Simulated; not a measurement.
InP: input, output and frames of a trajectory

The calculation used DFT PBE, scalar-relativistic, plane waves, PAW. Cutoff 420 eV, shifted (0.5, 0.5, 0.5 steps) 2×2×2 k-points, Fermi–Dirac smearing of 0.026 eV. The mesh is coarse. No spin polarisation.

16 atoms, starting at 1.03 times the perfect crystal's volume (space group F-43m); Langevin thermostat at 300 K (friction 0.02 fs⁻¹), fixed cell; 300 steps of 3 fs. The run is short and not equilibrated.

Self-consistency was reached.

Time: 15 min on 4 threads of Intel(R) Xeon(R) Processor @ 2.70GHz (shared host), peak memory 1.1 GiB.

Command:
```bash
dft run input.yaml --threads 4 --pin off --max-ram 9216MiB --backend cpu --events-out ev --progress --plain --runs-dir out
```

Input:
```yaml
crystal:
  lattice:
    - [-6.0190828314, -6.0190828314, 0.0]
    - [0.0, -6.0190828314, 6.0190828314]
    - [-6.0190828314, 0.0, 6.0190828314]
  atoms:
    - { symbol: In, position: [0.4412370255, -0.023270541, 0.0281132381] }
    - { symbol: In, position: [0.0163988361, -0.0681403244, 0.0301185373] }
    - { symbol: In, position: [0.4203020072, 0.4764431693, 0.0184468593] }
    - { symbol: In, position: [-0.0308940723, 0.4650903616, 0.0066248356] }
    - { symbol: In, position: [0.5339589474, -0.0187005648, 0.4813932798] }
    - { symbol: In, position: [-0.0067452115, -0.0154459598, 0.5420755339] }
    - { symbol: In, position: [0.5203704226, 0.4591679918, 0.4547834141] }
    - { symbol: In, position: [-0.0344310455, 0.4480913023, 0.5797344748] }
    - { symbol: P, position: [0.33134785, 0.337115098, 0.4259650315] }
    - { symbol: P, position: [0.9097100157, 0.3308399769, 0.3746798794] }
    - { symbol: P, position: [0.4360477933, 0.8092925407, 0.3713091236] }
    - { symbol: P, position: [0.9250699971, 0.8484964225, 0.3728170144] }
    - { symbol: P, position: [0.3338013613, 0.3713266682, 0.8613627094] }
    - { symbol: P, position: [0.8569575689, 0.3031578137, 0.9213618919] }
    - { symbol: P, position: [0.379782321, 0.8631190087, 0.8663385863] }
    - { symbol: P, position: [0.862842445, 0.8472172568, 0.8777781553] }
basis:
  ecutwfc: 420
kpoints:
  mp_grid: { grid: [2, 2, 2], shift: [0.5, 0.5, 0.5] }
hamiltonian:
  xc: pbe
scf:
  occupations: { method: fermi_dirac, width: 0.0259 }
  lower_state_search: "off"
  convergence: { dr2_threshold: 1.0e-07 }
output:
  forces: true
  stress: true
md:
  timestep: 3.0
  n_steps: 300
  ensemble: nvt_langevin
  temperature: 300.0
  initial_velocities: maxwell_boltzmann
  seed: 25520
  friction: 0.02
```

Output (its end):
```
...
  k-point 2: bands = ["-8.2351", "-8.2132", "-8.1757", "-8.1633", "-8.1488", "-8.1441", "-8.1228", "-8.1003", "-8.0795", "-8.0641", "-8.0425", "-8.0368", "-8.0332", "-8.0253", "-8.0192", "-8.0124", "-8.0043", "-8.0000", "-7.9954", "-7.9918", "-7.9893", "-7.9833", "-7.9788", "-7.9753", "-7.9721", "-7.9646", "-7.9617", "-7.9566", "-7.9537", "-7.9487", "-7.9424", "-7.9413", "-7.9323", "-7.9287", "-7.9189", "-7.9106", "-7.9068", "-7.9034", "-7.8894", "-7.8787", "-4.4367", "-4.0842", "-3.7569", "-3.5879", "-3.5036", "-3.1254", "-3.0184", "-2.9392", "0.6730", "0.8304", "0.9036", "1.3848", "1.5072", "1.7800", "2.0034", "2.9381", "3.1581", "3.2460", "3.2986", "3.7069", "3.7915", "4.0203", "4.0906", "4.2027", "4.4214", "4.6175", "4.6522", "4.7544", "4.8572", "5.1684", "5.3396", "5.6540", "8.2553", "8.3422", "8.5810", "8.7591", "8.8587", "8.9001", "9.0025", "9.1127", "9.2034", "9.4899", "9.9600", "10.1094", "10.2436", "10.3882", "10.7173", "10.8020"]
  k-point 3: bands = ["-8.2368", "-8.2142", "-8.1766", "-8.1652", "-8.1533", "-8.1386", "-8.1245", "-8.0993", "-8.0735", "-8.0630", "-8.0440", "-8.0395", "-8.0331", "-8.0259", "-8.0166", "-8.0110", "-8.0074", "-8.0018", "-7.9984", "-7.9925", "-7.9877", "-7.9839", "-7.9791", "-7.9750", "-7.9711", "-7.9641", "-7.9626", "-7.9567", "-7.9531", "-7.9459", "-7.9440", "-7.9396", "-7.9320", "-7.9236", "-7.9201", "-7.9135", "-7.9074", "-7.9042", "-7.8878", "-7.8777", "-4.4512", "-4.1083", "-3.7357", "-3.5855", "-3.4461", "-3.1649", "-3.0339", "-2.8948", "0.6622", "0.8131", "0.8635", "1.1775", "1.3821", "1.7050", "2.2455", "3.0639", "3.2970", "3.3406", "3.3860", "3.7611", "3.8319", "3.9396", "4.0686", "4.3518", "4.4053", "4.5683", "4.6454", "4.7361", "4.8723", "5.1316", "5.2743", "5.5421", "8.1173", "8.2401", "8.4874", "8.6012", "8.7424", "8.8548", "9.0625", "9.1553", "9.2551", "9.5479", "9.9880", "10.0706", "10.2410", "10.3799", "10.6371", "10.6901"]
--- MD trajectory: 300 steps, t = 0.0 → 900.0 fs ---
  final state: T = 292.4 K   F+E_penalty+E_count = -50831.22711184 eV   E_kin = 0.604682 eV
```

Frames along the run (Å, eV/Å; dE is the potential energy from the first frame):

```xyz
16
Lattice="-6.019 -6.019 0.000 0.000 -6.019 6.019 -6.019 0.000 6.019" Properties=species:S:1:pos:R:3:forces:R:3 pbc="T T T" time_fs=0.00 dE_eV=0.0000 T_K=281
In   -2.825   -2.516    0.029   -0.927   -1.736    0.790
In   -0.280    0.311   -0.229    1.420   -0.237   -0.946
In   -2.641   -5.398    2.979   -1.365   -0.953    0.646
In    0.146   -2.613    2.839    0.064   -0.600    0.298
In   -6.111   -3.101    2.785   -0.400    0.261   -0.570
In   -3.222    0.134    3.170    0.031   -0.742   -2.109
In   -5.870   -5.896    5.501   -1.359   -0.178    0.460
In   -3.282   -2.490    6.187    1.600   -1.189   -0.555
P    -4.558   -4.024    4.593    0.817   -0.653   -1.395
P    -7.731   -7.467    4.247    0.770   -0.099    1.189
P    -4.860   -7.496    7.106    0.833   -0.035    1.555
P    -7.812  -10.675    7.351   -0.784    1.951    0.988
P    -7.194   -4.244    7.420   -0.317    0.332   -1.362
P   -10.704   -6.983    7.370    0.390    1.262    1.293
P    -7.501   -7.481   10.410    0.411    1.262   -1.724
P   -10.477  -10.293   10.383   -1.182    1.355    1.443
16
Lattice="-6.019 -6.019 0.000 0.000 -6.019 6.019 -6.019 0.000 6.019" Properties=species:S:1:pos:R:3:forces:R:3 pbc="T T T" time_fs=81.00 dE_eV=-1.6884 T_K=512
In   -2.849   -2.679    0.050   -0.966   -0.273   -0.280
In   -0.226    0.288   -0.324    0.525    0.118    1.239
In   -2.644   -5.475    2.946   -0.374   -0.424   -1.076
In    0.170   -2.701    2.778   -0.129   -0.124    0.477
In   -6.198   -2.926    2.847    0.684   -0.284   -0.207
In   -3.252    0.131    3.016    0.768    0.456    0.452
In   -5.896   -5.940    5.479    0.604    0.464    1.167
In   -3.117   -2.601    6.189   -0.190    0.119   -0.757
P    -4.342   -4.232    4.249   -0.755    0.748    1.164
P    -7.574   -7.362    4.330   -0.281   -0.622    0.130
P    -4.468   -7.435    7.604   -1.257   -0.141   -1.553
P    -7.828  -10.412    7.478    0.650    0.004   -0.356
P    -7.247   -4.195    7.194    0.509   -0.781    0.292
P   -10.565   -6.906    7.574    0.193   -0.192   -0.768
P    -7.592   -7.360   10.323    0.102    0.119    0.071
P   -10.543  -10.299   10.517   -0.083    0.813    0.004
16
Lattice="-6.019 -6.019 0.000 0.000 -6.019 6.019 -6.019 0.000 6.019" Properties=species:S:1:pos:R:3:forces:R:3 pbc="T T T" time_fs=165.00 dE_eV=-2.3312 T_K=385
In   -3.028   -2.856    0.002    0.520    0.691   -0.311
In    0.065    0.157   -0.049   -1.081    0.175   -0.136
In   -2.899   -5.495    2.957    0.676    0.105   -0.319
In    0.166   -2.720    2.913   -0.236   -0.416   -0.668
In   -6.110   -2.833    2.803   -0.511    0.477    0.086
In   -3.140    0.195    3.046    0.767    0.069   -0.404
In   -5.944   -6.005    5.666    0.254    0.701    0.769
In   -3.130   -2.676    6.045    0.142   -0.377   -0.824
P    -4.616   -4.204    4.367    0.481    0.167    0.316
P    -7.492   -7.449    4.378   -0.993    0.119   -0.209
P    -4.558   -7.257    7.482    0.118   -0.637   -0.458
P    -7.759  -10.274    7.420    0.902   -0.970    0.213
P    -7.227   -4.278    7.212   -0.648    0.140    0.768
P   -10.363   -7.113    7.560   -0.724    0.049   -0.071
P    -7.577   -7.224   10.333    0.277   -0.384    0.862
P   -10.569  -10.306   10.496    0.056    0.091    0.386
16
Lattice="-6.019 -6.019 0.000 0.000 -6.019 6.019 -6.019 0.000 6.019" Properties=species:S:1:pos:R:3:forces:R:3 pbc="T T T" time_fs=246.00 dE_eV=-2.6184 T_K=285
In   -2.937   -2.882    0.094   -0.147    0.629   -0.536
In    0.039    0.107    0.031   -0.310   -0.060   -0.302
In   -3.093   -5.435    3.014    0.539   -1.281    0.020
In    0.178   -2.899    2.863   -0.892    0.170    0.610
In   -6.188   -2.644    2.797   -0.190    0.156    0.455
In   -3.041    0.347    2.993    0.230   -0.400    0.281
In   -5.858   -5.954    5.828   -0.343    0.772   -0.039
In   -2.992   -2.697    5.931   -0.093   -0.161    0.032
P    -4.670   -4.073    4.370    0.033    0.005    0.752
P    -7.469   -7.309    4.424   -0.114   -0.220   -0.689
P    -4.472   -7.265    7.473    0.253   -0.186    0.266
P    -7.558  -10.342    7.418   -0.078    0.247   -0.151
P    -7.431   -4.373    7.425    0.531   -0.252    0.173
P   -10.463   -7.294    7.596    0.455    0.502   -0.382
P    -7.643   -7.274   10.552    0.070    0.365   -0.391
P   -10.544  -10.298   10.618    0.055   -0.286   -0.100
16
Lattice="-6.019 -6.019 0.000 0.000 -6.019 6.019 -6.019 0.000 6.019" Properties=species:S:1:pos:R:3:forces:R:3 pbc="T T T" time_fs=327.00 dE_eV=-2.5333 T_K=322
In   -2.966   -2.839   -0.190    0.127    0.503    0.970
In    0.056    0.037    0.059   -0.249    0.406    0.214
In   -3.100   -5.483    3.124    0.063   -0.188   -0.522
In    0.091   -2.837    2.915   -0.354    0.134    0.025
In   -6.125   -2.534    2.887    0.365    0.376    0.000
In   -2.898    0.502    3.019   -0.465   -0.708   -0.018
In   -5.895   -5.757    5.951   -0.042   -0.609    0.083
In   -2.909   -2.707    5.942    0.014    0.309   -0.045
P    -4.673   -3.962    4.475    0.405   -0.575    0.405
P    -7.467   -7.261    4.339    0.306    0.269    0.485
P    -4.326   -7.303    7.538   -0.235    0.796   -0.412
P    -7.381  -10.198    7.456   -0.497   -0.303   -0.271
P    -7.508   -4.318    7.418    0.134    0.195    0.219
P   -10.400   -7.249    7.576    0.177   -0.258    0.250
P    -7.606   -7.126   10.511   -0.050   -0.252   -0.163
P   -10.646  -10.323   10.693    0.299   -0.096   -1.221
16
Lattice="-6.019 -6.019 0.000 0.000 -6.019 6.019 -6.019 0.000 6.019" Properties=species:S:1:pos:R:3:forces:R:3 pbc="T T T" time_fs=408.00 dE_eV=-2.7007 T_K=250
In   -3.011   -2.834   -0.085   -0.031    0.353   -0.402
In    0.048    0.081    0.112    0.452    0.593   -0.353
In   -3.055   -5.663    3.013   -0.321    0.116    0.442
In   -0.085   -2.793    2.979    0.598   -0.094   -0.132
In   -6.005   -2.483    2.841    0.284   -0.231    0.709
In   -2.830    0.441    3.027   -0.393   -0.719   -0.284
In   -5.960   -5.716    5.978    0.668    0.290    0.228
In   -2.813   -2.661    5.938   -0.565   -0.695    0.512
P    -4.521   -4.037    4.531   -0.031   -0.290   -0.432
P    -7.433   -7.188    4.514    0.205    0.066   -0.544
P    -4.302   -7.189    7.433   -0.361    0.374    0.150
P    -7.364  -10.269    7.523    0.030    0.614   -0.454
P    -7.590   -4.295    7.458    0.484    0.097    0.135
P   -10.406   -7.343    7.550   -0.246   -0.126    0.307
P    -7.540   -7.122   10.558   -0.168   -0.763   -0.429
P   -10.526  -10.384   10.461   -0.605    0.414    0.546
16
Lattice="-6.019 -6.019 0.000 0.000 -6.019 6.019 -6.019 0.000 6.019" Properties=species:S:1:pos:R:3:forces:R:3 pbc="T T T" time_fs=492.00 dE_eV=-2.7861 T_K=268
In   -3.010   -2.784   -0.052    0.005    0.685    0.103
In    0.132    0.145    0.028    0.377   -0.118   -0.307
In   -3.023   -5.670    3.087    0.207    0.045    0.154
In    0.123   -2.816    2.955   -0.930    0.363    0.197
In   -6.019   -2.577    2.950    0.616   -0.642   -0.735
In   -2.890    0.366    2.929    0.521   -0.044    0.282
In   -5.948   -5.624    6.021   -0.132   -0.188   -0.024
In   -2.854   -2.709    5.996   -0.140    0.295   -0.320
P    -4.545   -4.064    4.515    0.409   -0.250   -0.075
P    -7.350   -7.209    4.496   -0.345    0.089   -0.283
P    -4.428   -7.113    7.520   -0.040   -0.478   -0.409
P    -7.326  -10.247    7.339   -0.296    0.080    0.941
P    -7.558   -4.198    7.514    0.234   -0.261    0.194
P   -10.389   -7.344    7.656    0.112    0.500   -0.826
P    -7.431   -7.289   10.491   -0.907    0.710    0.697
P   -10.500  -10.251   10.474    0.309   -0.787    0.412
16
Lattice="-6.019 -6.019 0.000 0.000 -6.019 6.019 -6.019 0.000 6.019" Properties=species:S:1:pos:R:3:forces:R:3 pbc="T T T" time_fs=573.00 dE_eV=-2.5404 T_K=160
In   -2.987   -2.632   -0.094   -0.341   -0.490    0.472
In    0.072    0.133    0.022    0.184    1.146    0.287
In   -3.050   -5.550    3.032    0.063    0.282   -0.709
In    0.196   -2.761    2.987   -0.268   -0.295   -0.197
In   -6.048   -2.463    3.098    0.164   -0.264   -0.449
In   -2.715    0.389    2.827   -1.141   -0.295    0.728
In   -5.970   -5.668    5.866    0.102   -0.209    0.948
In   -2.901   -2.686    5.896    0.479    0.445    0.487
P    -4.506   -4.037    4.499   -0.339   -0.249   -0.116
P    -7.381   -7.200    4.360    0.017   -0.230    0.246
P    -4.438   -7.152    7.615    0.020    0.233   -1.036
P    -7.345  -10.129    7.495    0.286    0.446   -0.544
P    -7.486   -4.211    7.481    0.184    0.420   -0.249
P   -10.396   -7.184    7.499    0.183   -0.573    0.308
P    -7.571   -6.968   10.529   -0.332   -1.030    0.057
P   -10.498  -10.407   10.529    0.739    0.661   -0.235
16
Lattice="-6.019 -6.019 0.000 0.000 -6.019 6.019 -6.019 0.000 6.019" Properties=species:S:1:pos:R:3:forces:R:3 pbc="T T T" time_fs=654.00 dE_eV=-2.6677 T_K=258
In   -3.215   -2.646    0.025    0.486   -0.191   -0.211
In    0.061    0.321    0.054   -0.286   -0.905   -0.378
In   -2.975   -5.544    2.935   -0.141   -0.615   -0.051
In    0.163   -2.740    2.942   -0.816   -0.310    0.440
In   -6.084   -2.465    3.040    0.339   -0.415   -0.064
In   -2.860    0.418    2.884   -0.684   -0.649    0.343
In   -5.994   -5.599    5.912   -0.427    0.287   -0.543
In   -2.868   -2.626    5.925   -0.249   -0.471    0.252
P    -4.490   -4.083    4.415   -0.031    0.289    0.183
P    -7.464   -7.182    4.418    0.415    0.035   -0.322
P    -4.635   -7.067    7.406    0.615   -0.065    0.999
P    -7.354  -10.199    7.539   -0.337    0.829   -0.479
P    -7.537   -4.123    7.391    0.179    0.209    0.316
P   -10.474   -7.306    7.508    0.526    0.861   -0.323
P    -7.712   -7.221   10.531    0.450    0.820    0.349
P   -10.490  -10.333   10.553   -0.040    0.290   -0.510
16
Lattice="-6.019 -6.019 0.000 0.000 -6.019 6.019 -6.019 0.000 6.019" Properties=species:S:1:pos:R:3:forces:R:3 pbc="T T T" time_fs=735.00 dE_eV=-2.6603 T_K=208
In   -3.305   -2.732    0.079    0.414    0.285   -0.591
In    0.050    0.277    0.010    0.121   -0.030   -0.075
In   -2.896   -5.542    3.001   -0.197   -0.504    0.204
In    0.033   -2.702    2.813    0.507    0.085    0.011
In   -6.115   -2.562    3.066    0.033    0.076    0.164
In   -2.985    0.239    2.833    0.153    0.729    0.410
In   -6.044   -5.613    5.858   -0.091    0.261   -0.263
In   -2.897   -2.734    5.978    0.167    0.941   -0.370
P    -4.454   -4.075    4.488   -0.370   -0.023   -0.387
P    -7.335   -7.183    4.287   -1.141   -0.026    0.571
P    -4.700   -7.074    7.440    0.209   -0.477    0.540
P    -7.443  -10.114    7.473    0.123   -0.828    0.360
P    -7.559   -4.119    7.384    0.015   -0.112   -0.045
P   -10.320   -7.206    7.543   -0.496    0.290   -0.447
P    -7.693   -7.190   10.653    0.378    0.068   -0.026
P   -10.594  -10.198   10.426    0.176   -0.734   -0.055
16
Lattice="-6.019 -6.019 0.000 0.000 -6.019 6.019 -6.019 0.000 6.019" Properties=species:S:1:pos:R:3:forces:R:3 pbc="T T T" time_fs=819.00 dE_eV=-2.8301 T_K=400
In   -3.177   -2.791   -0.019    0.170    0.574   -0.166
In    0.051    0.378    0.012    0.273   -0.454   -0.112
In   -2.809   -5.673    3.001   -0.146   -0.296   -0.019
In   -0.061   -2.565    2.780    0.753   -0.673   -0.069
In   -6.072   -2.707    3.054   -0.031    0.204   -0.212
In   -3.065    0.289    2.899    0.011   -0.100    0.040
In   -6.082   -5.708    5.805    0.267   -0.421    0.106
In   -3.055   -2.782    5.963    0.693    0.069   -0.079
P    -4.468   -4.173    4.399   -0.126   -0.718    0.040
P    -7.585   -7.320    4.329   -0.164    0.548    0.610
P    -4.644   -7.253    7.510    0.049    0.287   -0.535
P    -7.495  -10.230    7.516   -0.322   -0.001   -0.048
P    -7.526   -4.197    7.328    0.196   -0.005    0.412
P   -10.326   -7.206    7.442   -0.770    0.530    0.387
P    -7.479   -7.256   10.634   -0.440    0.174    0.039
P   -10.568  -10.244   10.424   -0.411    0.282   -0.392
16
Lattice="-6.019 -6.019 0.000 0.000 -6.019 6.019 -6.019 0.000 6.019" Properties=species:S:1:pos:R:3:forces:R:3 pbc="T T T" time_fs=900.00 dE_eV=-2.4780 T_K=292
In   -3.070   -2.879   -0.068   -0.612    1.170    0.032
In    0.082    0.352   -0.073   -0.322   -1.055   -0.048
In   -2.779   -5.859    2.990   -0.825    0.140   -0.819
In   -0.109   -2.665    2.855   -0.358    0.547   -0.287
In   -6.101   -2.813    2.878    0.117   -0.019   -0.276
In   -3.128    0.341    2.946   -1.080   -0.372   -0.170
In   -6.022   -5.755    5.736   -0.921   -0.319    0.361
In   -3.091   -2.866    5.860   -0.048   -0.250    0.421
P    -4.536   -4.372    4.296    0.443    0.383   -0.305
P    -7.811   -7.264    4.372    1.154   -0.085    0.150
P    -4.736   -7.194    7.386    0.909   -0.576    0.207
P    -7.584  -10.474    7.454   -0.049    1.218   -0.398
P    -7.541   -4.231    7.350    0.360   -0.709    0.370
P   -10.513   -7.298    7.369    0.237    0.224    0.466
P    -7.499   -7.389   10.499    0.258    0.119    0.531
P   -10.736  -10.123   10.425    0.736   -0.417   -0.235
```